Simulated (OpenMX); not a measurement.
# TlBr (Pm-3m) in OpenMX: notebook, part 2 of 2

OpenMX 3.8.5.

## (3) Single point, LDA, 31.52 Å³/atom

Contents of TlBr.dat:

```
System.CurrrentDirectory             ./
System.Name                          TlBr
DATA.PATH                            ./DFT_DATA13
level.of.stdout                      1
level.of.fileout                     0
Species.Number                       2
<Definition.of.Atomic.Species
  Tl  Tl8.0-s3p2d2f1         Tl_CA13
  Br  Br7.0-s3p2d2           Br_CA13
Definition.of.Atomic.Species>

Atoms.Number                         2
Atoms.SpeciesAndCoordinates.Unit     FRAC
<Atoms.SpeciesAndCoordinates
    1  Tl    0.0000000000    0.0000000000    0.0000000000   9.500  9.500
    2  Br    0.5000000000    0.5000000000    0.5000000000   3.500  3.500
Atoms.SpeciesAndCoordinates>

Atoms.UnitVectors.Unit               Ang
<Atoms.UnitVectors
     3.9800000000    0.0000000000    0.0000000000
     0.0000000000    3.9800000000    0.0000000000
     0.0000000000    0.0000000000    3.9800000000
Atoms.UnitVectors>

scf.XcType                           LDA
scf.SpinPolarization                 off
scf.ElectronicTemperature            580.226
scf.energycutoff                     500.0
scf.maxIter                          100
scf.EigenvalueSolver                 band
scf.Kgrid                            7 7 7
scf.Mixing.Type                      rmm-diisk
scf.Init.Mixing.Weight               0.05
scf.Min.Mixing.Weight                0.001
scf.Max.Mixing.Weight                0.3
scf.Mixing.History                   25
scf.Mixing.StartPulay                8
scf.criterion                        1.0e-8
MD.Type                              nomd
```

Potentials or basis: OpenMX 2013 LDA set, Tl8.0-s3p2d2f1, Br7.0-s3p2d2, fixed grid of 54 × 54 × 54 points.

Command:

```console
$ openmx TlBr.dat -nt 1 > TlBr.std
```

The run converged. Its results:

| Item | Value |
| --- | --- |
| Free energy | -4117.1005 eV |
| Band gap on the k mesh | 2.11 eV, direct |
| Mulliken charges | Tl +0.13; Br -0.13 e |

Caveat: the basis has few d functions beyond the semicore shells, which can make volumes several per cent too large; Mulliken charges move with the basis; spin-orbit coupling is left out, which as a rule narrows the gap of such compounds by several tenths of an eV; an odd mesh through Γ misses points on the zone boundary, where band edges often lie; the basis of atomic orbitals isn't converged, which shifts pressures, moduli and gaps.

## (4) Single point, LDA, 30.89 Å³/atom (volume scaled by 0.98)

TlBr.dat: that of step 3 with these lines changed.

```diff
@@ -20,5 +20,5 @@
 <Atoms.UnitVectors
-     3.9800000000    0.0000000000    0.0000000000
-     0.0000000000    3.9800000000    0.0000000000
-     0.0000000000    0.0000000000    3.9800000000
+     3.9532877857    0.0000000000    0.0000000000
+     0.0000000000    3.9532877857    0.0000000000
+     0.0000000000    0.0000000000    3.9532877857
 Atoms.UnitVectors>
@@ -28,3 +28,2 @@
 scf.ElectronicTemperature            580.226
-scf.energycutoff                     500.0
 scf.maxIter                          100
@@ -40 +39,3 @@
 MD.Type                              nomd
+scf.Ngrid                            54 54 54
+scf.energycutoff                     500.0
```

Command:

```console
$ openmx TlBr.dat -nt 1 > TlBr.std
```

The run converged. Its results:

```
Free energy            : -4117.1173 eV
Band gap on the k mesh : 2.09 eV, direct
Mulliken charges       : Tl +0.14; Br -0.14 e
```

Caveat: the basis has few d functions beyond the semicore shells, which can make volumes several per cent too large; Mulliken charges move with the basis; spin-orbit coupling is left out, which as a rule narrows the gap of such compounds by several tenths of an eV; an odd mesh through Γ misses points on the zone boundary, where band edges often lie; the basis of atomic orbitals isn't converged, which shifts pressures, moduli and gaps.

## (5) Single point, LDA, 32.15 Å³/atom (volume scaled by 1.02)

TlBr.dat: that of step 4 with these lines changed.

```diff
@@ -20,5 +20,5 @@
 <Atoms.UnitVectors
-     3.9532877857    0.0000000000    0.0000000000
-     0.0000000000    3.9532877857    0.0000000000
-     0.0000000000    0.0000000000    3.9532877857
+     4.0063583840    0.0000000000    0.0000000000
+     0.0000000000    4.0063583840    0.0000000000
+     0.0000000000    0.0000000000    4.0063583840
 Atoms.UnitVectors>
```

Command:

```console
$ openmx TlBr.dat -nt 1 > TlBr.std
```

Results (log left out):

```
Free energy            : -4117.0811 eV
Band gap on the k mesh : 2.13 eV, direct
Mulliken charges       : Tl +0.13; Br -0.13 e
```

Caveat: the basis has few d functions beyond the semicore shells, which can make volumes several per cent too large; Mulliken charges move with the basis; spin-orbit coupling is left out, which as a rule narrows the gap of such compounds by several tenths of an eV; an odd mesh through Γ misses points on the zone boundary, where band edges often lie; the basis of atomic orbitals isn't converged, which shifts pressures, moduli and gaps.

## (6) Single point, LDA, 30.26 Å³/atom (volume scaled by 0.96)

TlBr.dat: that of step 5 with these lines changed.

```diff
@@ -20,5 +20,5 @@
 <Atoms.UnitVectors
-     4.0063583840    0.0000000000    0.0000000000
-     0.0000000000    4.0063583840    0.0000000000
-     0.0000000000    0.0000000000    4.0063583840
+     3.9262096223    0.0000000000    0.0000000000
+     0.0000000000    3.9262096223    0.0000000000
+     0.0000000000    0.0000000000    3.9262096223
 Atoms.UnitVectors>
```

Potentials or basis: OpenMX 2013 LDA set, Tl8.0-s3p2d2f1, Br7.0-s3p2d2, fixed grid of 54 × 54 × 54 points.

Command:

```console
$ openmx TlBr.dat -nt 1 > TlBr.std
```

The run converged. Its results:

- Free energy: -4117.1308 eV
- Band gap on the k mesh: 2.06 eV, direct
- Mulliken charges: Tl +0.15; Br -0.15 e

Caveat: the basis has few d functions beyond the semicore shells, which can make volumes several per cent too large; Mulliken charges move with the basis; spin-orbit coupling is left out, which as a rule narrows the gap of such compounds by several tenths of an eV; an odd mesh through Γ misses points on the zone boundary, where band edges often lie; the basis of atomic orbitals isn't converged, which shifts pressures, moduli and gaps.

## (7) Single point, LDA, 32.78 Å³/atom (volume scaled by 1.04)

TlBr.dat: that of step 6 with these lines changed.

```diff
@@ -20,5 +20,5 @@
 <Atoms.UnitVectors
-     3.9262096223    0.0000000000    0.0000000000
-     0.0000000000    3.9262096223    0.0000000000
-     0.0000000000    0.0000000000    3.9262096223
+     4.0323744272    0.0000000000    0.0000000000
+     0.0000000000    4.0323744272    0.0000000000
+     0.0000000000    0.0000000000    4.0323744272
 Atoms.UnitVectors>
```

Command:

```console
$ openmx TlBr.dat -nt 1 > TlBr.std
```

The run converged. Its results:

- Free energy: -4117.0595 eV
- Band gap on the k mesh: 2.16 eV, direct
- Mulliken charges: Tl +0.12; Br -0.12 e

Caveat: the basis has few d functions beyond the semicore shells, which can make volumes several per cent too large; Mulliken charges move with the basis; spin-orbit coupling is left out, which as a rule narrows the gap of such compounds by several tenths of an eV; an odd mesh through Γ misses points on the zone boundary, where band edges often lie; the basis of atomic orbitals isn't converged, which shifts pressures, moduli and gaps.

## (8) Single point, LDA, 29.63 Å³/atom (volume scaled by 0.94)

TlBr.dat: that of step 7 with these lines changed.

```diff
@@ -20,5 +20,5 @@
 <Atoms.UnitVectors
-     4.0323744272    0.0000000000    0.0000000000
-     0.0000000000    4.0323744272    0.0000000000
-     0.0000000000    0.0000000000    4.0323744272
+     3.8987527127    0.0000000000    0.0000000000
+     0.0000000000    3.8987527127    0.0000000000
+     0.0000000000    0.0000000000    3.8987527127
 Atoms.UnitVectors>
```

Command:

```console
$ openmx TlBr.dat -nt 1 > TlBr.std
```

The run converged. Its results:

| Item | Value |
| --- | --- |
| Free energy | -4117.1404 eV |
| Band gap on the k mesh | 2.04 eV, direct |
| Mulliken charges | Tl +0.16; Br -0.16 e |

Caveat: the basis has few d functions beyond the semicore shells, which can make volumes several per cent too large; Mulliken charges move with the basis; spin-orbit coupling is left out, which as a rule narrows the gap of such compounds by several tenths of an eV; an odd mesh through Γ misses points on the zone boundary, where band edges often lie; the basis of atomic orbitals isn't converged, which shifts pressures, moduli and gaps.

## (9) Single point, LDA, 33.41 Å³/atom (volume scaled by 1.06)

TlBr.dat: that of step 8 with these lines changed.

```diff
@@ -20,5 +20,5 @@
 <Atoms.UnitVectors
-     3.8987527127    0.0000000000    0.0000000000
-     0.0000000000    3.8987527127    0.0000000000
-     0.0000000000    0.0000000000    3.8987527127
+     4.0580590332    0.0000000000    0.0000000000
+     0.0000000000    4.0580590332    0.0000000000
+     0.0000000000    0.0000000000    4.0580590332
 Atoms.UnitVectors>
```

Potentials or basis: OpenMX 2013 LDA set, Tl8.0-s3p2d2f1, Br7.0-s3p2d2, fixed grid of 54 × 54 × 54 points.

Command:

```console
$ openmx TlBr.dat -nt 1 > TlBr.std
```

Results (log left out):

```
Free energy            : -4117.0362 eV
Band gap on the k mesh : 2.18 eV, direct
Mulliken charges       : Tl +0.12; Br -0.12 e
```

Caveat: the basis has few d functions beyond the semicore shells, which can make volumes several per cent too large; Mulliken charges move with the basis; spin-orbit coupling is left out, which as a rule narrows the gap of such compounds by several tenths of an eV; an odd mesh through Γ misses points on the zone boundary, where band edges often lie; the basis of atomic orbitals isn't converged, which shifts pressures, moduli and gaps.

## (10) Equation of state, LDA

Potentials or basis: OpenMX 2013 LDA set, Tl8.0-s3p2d2f1, Br7.0-s3p2d2, fixed grid of 54 × 54 × 54 points.

This step only gathers the single runs of the series.

Results:

| Item | Value |
| --- | --- |
| Equilibrium volume | 28.76 Å³/atom (rough: see the caveat) |
| Bulk modulus | 35 GPa (rough) |

Energy against volume, from the lowest point:
| volume (Å³/atom) | energy (meV/atom) |
| --- | --- |
| 29.631 | 0.00 |
| 30.262 | 4.80 |
| 30.892 | 11.57 |
| 31.522 | 19.96 |
| 32.153 | 29.66 |
| 32.783 | 40.48 |
| 33.414 | 52.12 |

Caveat: the basis has few d functions beyond the semicore shells, which can make volumes several per cent too large; the minimum lies near or beyond the end of the volumes run; volumes in these bases differ from converged ones by about 1 %, for some elements by several; the basis of atomic orbitals isn't converged, which shifts pressures, moduli and gaps. The run has no spin-orbit coupling, so splittings on Tl are missing.
